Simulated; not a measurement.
**Ti: checking an input**

The cell (1 atom) is Ti as a measured crystal structure (space group Im-3m). Source: COD entry 9012924; it may be a high-temperature, high-pressure or metastable form.

Theory: development build ahead of 0.2.0, DFT, PBE, PAW, plane waves, scalar-relativistic.

```yaml
crystal:
  lattice:
    - [-1.641, 1.641, 1.641]
    - [1.641, -1.641, 1.641]
    - [1.641, 1.641, -1.641]
  atoms:
    - { symbol: Ti, position: [0.0, 0.0, 0.0] }
hamiltonian:
  xc: pbe
  pseudopotentials: { kind: paw }
basis:
  ecutwfc: 420
kpoints:
  mp_grid: { grid: [11, 11, 11] }
scf:
  occupations: { method: fermi_dirac, width: 0.05 }
  lower_state_search: "off"
  algorithm: density_mixing
  max_iter: 60
  mixing: { algorithm: anderson, ndim: 8, beta: 1.5 }
output:
  forces: true
  stress: true
```

Launched as:
```sh
dft run input.yaml --threads 2 --pin off --max-ram 5120MiB --backend cpu --events-out ev --progress --plain --runs-dir out
```

Machine: 2 threads of Arm Neoverse V2 (shared host).

Task: Does the program run this input?

Result: No, it refuses it: invalid value for `scf.mixing.beta`: must be finite and in (0, 1]; got 1.5

Task: What has to change?

Result: The setting at fault is “Anderson, β 1.5, history 8”: with the default settings (MSR1 mixing, preconditioner none) the same cell converges in 6 iterations, with no gap on the k-mesh. Changes that cure it: β lowered to 0.375 (6 iterations).
